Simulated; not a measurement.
## Convergence of In₂Se₃ with the half-step-shifted k-point mesh

Computed with an electronic-structure code, DFT r2SCAN, scalar-relativistic, plane waves, PAW.

```cif
data_structure
_symmetry_space_group_name_H-M 'P 1'
_symmetry_Int_Tables_number 1
_cell_length_a 3.9754
_cell_length_b 3.9757
_cell_length_c 9.8641
_cell_angle_alpha 89.810
_cell_angle_beta 89.905
_cell_angle_gamma 60.029
_cell_volume 135.05
loop_
_atom_site_label
_atom_site_type_symbol
_atom_site_fract_x
_atom_site_fract_y
_atom_site_fract_z
_atom_site_occupancy
In1 In 0.33315 0.33417 0.81037 1
In2 In 0.66685 0.66583 0.18963 1
Se1 Se 0.00000 0.00000 0.00000 1
Se2 Se 0.33344 0.33118 0.32365 1
Se3 Se 0.66656 0.66882 0.67635 1
```

```
plane-wave cutoff : 500 eV
occupation rule   : Gaussian smearing, 0.02 eV
spin treatment    : unpolarised
```

The atoms are held and the half-step-shifted k-point mesh is swept. Energies are extrapolated to zero smearing and count from the reference run, 10×10×4 Γ-centred mesh, Gaussian smearing 0.02 eV. The cell isn't necessarily relaxed at this level. Pressure is positive in compression.

| shifted mesh | ΔE (meV/atom) | P (GPa) | largest change of a force component (eV/Å) | gap on mesh (eV) | irreducible points |
| --- | --- | --- | --- | --- | --- |
| 4×4×2 | -7.84 | -0.14 | 0.014 | 1.085 | 16 |
| 6×6×2 | -1.08 | -0.06 | 0.002 | 0.880 | 36 |
| 8×8×4 | -0.21 | -0.06 | 0.000 | 0.651 | 128 |

Cost: 3 runs of about 1.1 core-minutes in all, on Intel Xeon 6975P-C (Granite Rapids) (shared hosts).